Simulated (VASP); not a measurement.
Crystal: PbO2.

```
Pb O
1.0
     0.00000    2.57000    2.57000
     2.57000    0.00000    2.57000
     2.57000    2.57000    0.00000
Pb O
1 2
Direct
  0.00000 0.00000 0.00000
  0.25000 0.25000 0.25000
  0.75000 0.75000 0.75000
```

Program: VASP 6.6.1. Alike in all runs: task single point; no spin polarisation; cell as given; k mesh 6 × 6 × 6; cutoff (eV) 520; smearing fermi-dirac 0.1 eV.

**Question.** Order these runs on this cell by their pressure, lowest first.
A. level r2SCAN; potentials or basis VASP PAW PBE potentials, release 64 (Pb_d, O)
B. level LDA; potentials or basis VASP PAW LDA potentials, release 64 (Pb_d, O)
C. level PBE; potentials or basis VASP PAW PBE potentials, release 64 (Pb_d, O)

**Answer.** B (16.7 GPa), A (23.2 GPa), C (29.9 GPa).

Caveats: so large a pressure means that the cell lies far from this level's equilibrium, or that cutoff or potentials fall short (some runs); the potentials were made for another functional, which shifts forces and pressure (some runs); the pressure on the cell as given is tens of GPa (some runs).

Wall-clock times with 3 atoms in the input: LDA single point, 16 s; PBE single point, 18 s; r2SCAN single point, 42 s. They ran on one MPI rank of Intel Xeon Platinum 8488C (Sapphire Rapids). Launch command: `mpirun -np 1 vasp_std > vasp.out`. Each time covers all that its run computed. The hosts were shared with other jobs, which can slow a run.
